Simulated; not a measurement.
**Calculated with an electronic-structure code: K2SnCl6, settings compared**

The input file (plane waves):

```yaml
crystal:
  lattice:
    - [0.0, 4.942258, 4.942258]
    - [4.942258, 0.0, 4.942258]
    - [4.942258, 4.942258, 0.0]
  atoms:
    - { symbol: Sn, position: [0.0, 0.0, 0.0] }
    - { symbol: K, position: [0.25, 0.25, 0.25] }
    - { symbol: K, position: [0.75, 0.75, 0.75] }
    - { symbol: Cl, position: [0.755, 0.245, 0.245] }
    - { symbol: Cl, position: [0.245, 0.755, 0.245] }
    - { symbol: Cl, position: [0.245, 0.755, 0.755] }
    - { symbol: Cl, position: [0.755, 0.245, 0.755] }
    - { symbol: Cl, position: [0.245, 0.245, 0.755] }
    - { symbol: Cl, position: [0.755, 0.755, 0.245] }
  symmetry: { tolerance: 0.0003 }
kpoints:
  mp_grid: { grid: [3, 3, 3], shift: [0, 0, 0] }
magnetization:
  spin_polarized: false
scf:
  occupations: { method: fermi_dirac }
hamiltonian:
  pseudopotentials: { kind: paw }
  xc: pbe
basis:
  ecutwfc: 420
output:
  forces: true
  stress: true
  eigenvalues: true
```

Run with:

```bash
dft run input.yaml --threads 1 --pin off --max-ram 2560MiB --backend cpu --events-out ev --progress --plain --runs-dir out
```

Origin of the cell: a database entry, scaled a little.

The smearing width isn't typed, so it takes its default of 0.1 eV.

Output of this run (shortened):

```
Pseudopotentials: kind: paw
Pseudopotential: Sn, paw, valence charge 14, recommended cutoff 420 eV (normal), Sn.paw
Pseudopotential: K, paw, valence charge 9, recommended cutoff 420 eV (normal), K.paw
Pseudopotential: Cl, paw, valence charge 7, recommended cutoff 420 eV (normal), Cl.paw
Functional definition: PBE
  exchange = pbe_x(kappa = kappa, mu = beta*pi^2/3)
  correlation = pbe_c(beta = beta)
Crystal: 9 atoms, lattice volume = 241.438 Å³
Basis set: ecut = 420 eV, 4693 PW (Γ), exchange–correlation on 96×96×96 points (8 copies of the dense FFT grid, shifted against one another)
Bands: 46, of which v1, the nominal top of the filled ones, is band 37 counted from 1 (36 counted from 0)
Symmetry: 48 space group operations
Space group: Fm-3m (ITA 225), of the structure as read, at distance tolerance 1.9e-3 Å
[… 7 lines left out …]
Initial density: superposition of atomic densities (neutral atoms: chi_scale 0, normalization atom), corrected by the library's trained network
Functional: x = pbe(κ = 0.804, μ = 0.219515), c = pbe(β = 0.066725)
SCF iter   1: F=—  HF=-15589.741214 eV  Δρ=4.69e-4  dr2=3.52e-4  defer=2
SCF iter   2: F=—  HF=-15589.740041 eV  Δρ=2.49e-4  dr2=5.49e-5  defer=2
SCF iter   3: F=—  HF=-15589.739856 eV  Δρ=1.24e-4  dr2=1.39e-5  defer=1
SCF iter   4: F=—  HF=-15589.739875 eV  Δρ=1.97e-5  dr2=9.80e-7  defer=1
SCF iter   5: F=-15589.739875 eV  HF=-15589.739875 eV  Δρ=5.61e-6  dr2=9.43e-8  defer=1
SCF iter   6: F=-15589.739875 eV  HF=-15589.739875 eV  Δρ=1.94e-6  dr2=1.25e-8
SCF 1 converged in 6 iterations: F = -15589.739875 eV  dr2 = 1.25e-8
SCF converged after 6 iterations
Free energy (F): -15589.739875 eV
Harris-Foulkes:  -15589.739875 eV  (|F-HF|=1.53e-9)
Internal energy: -15589.739873 eV  (E = F + TS)
E sigma→0 (E₀):  -15589.739874 eV
Entropy (-TS):   -0.000002 eV (-0.000 meV/atom)
Fermi energy:    3.859007 eV
--- Per-component energies (eV) ---
  E_band       = -489.797614
  E_kinetic    = 1666.225301
  E_local      = -4169.029793  (includes V_loc(G=0)·N_el)
  E_nonlocal   = 166.620317
  E_hartree    = 1705.794533
  E_xc         = -1295.403820
  E_vxc        = -1158.341280  (∫ρ·V_xc dr)
  E_paw        = -9663.979250  (= ΣΔE_a)
  E_vpaw       = -406.862413  (= ΣTr[D̂ρ^β])
  E_aug_tail   = 0.000534  (compensation charges beyond the density's cutoff)
  E_ewald      = -3999.967695
  E_smearing   = -0.000002  (= −TS)
  Σ components = -15589.739875   (vs F -15589.739875, Δ=0.00e0)
--- Forces (eV/Å), atoms counted from 1 ---
  atom   1  Sn     0.000000    -0.000000     0.000000
  atom   2  K      0.000000    -0.000000    -0.000000
  atom   3  K      0.000000    -0.000000    -0.000000
  atom   4  Cl     0.379379     0.000000    -0.000000
  atom   5  Cl     0.000000     0.379379     0.000000
  atom   6  Cl    -0.379379     0.000000    -0.000000
  atom   7  Cl    -0.000000    -0.379379    -0.000000
  atom   8  Cl     0.000000    -0.000000     0.379379
  atom   9  Cl     0.000000    -0.000000    -0.379379
  max |Σ_I F_I| component: 1.67e-16 eV/Å
--- Stress (GPa, compression-positive) ---
        2.765307       0.000000      -0.000000
       -0.000000       2.765307       0.000000
       -0.000000       0.000000       2.765307
  P = ⅓ Tr σ = 2.7653 GPa (27.653 kbar)
```

The same input was run again with these changes:

1. `kpoints.mp_grid.shift` [0, 0, 0] → [0.5, 0.5, 0.5]
2. `scf.n_extra_bands` default → 32
3. `kpoints.mp_grid.grid` [3, 3, 3] → [4, 4, 4]
4. `magnetization` { spin_polarized: false } → { spin_polarized: true, initial_magnetization: 1 }; `scf.max_iter` default → 100; typed moments: none

| run | end | SCF iterations | P (GPa) | max force component (eV/Å) | gap on mesh (eV) | moment (μB) | ΔE(σ→0) (meV/atom) |
| --- | --- | --- | --- | --- | --- | --- | --- |
| base | converged | 6 | 2.77 | 0.379 | 2.56 | – | 0 |
| 1 | converged | 6 | 2.76 | 0.382 | 2.87 | – | -0.27 |
| 2 | converged | 7 | 2.77 | 0.379 | 2.56 | – | 0.00 |
| 3 | converged | 6 | 2.76 | 0.381 | 2.56 | – | -0.25 |
| 4 | converged | 14 | 2.77 | 0.379 | 2.56 | 0.00 | 0.00 |

Energies are compared only where functional, datasets, charge and starting cell are the same.

Run 1: the k mesh keeps only part of the crystal's symmetry.
Run 4: a starting moment was lost.

The base run took 3.3 s of wall time on 1 CPU thread(s) of a shared host, from the program's own first density.
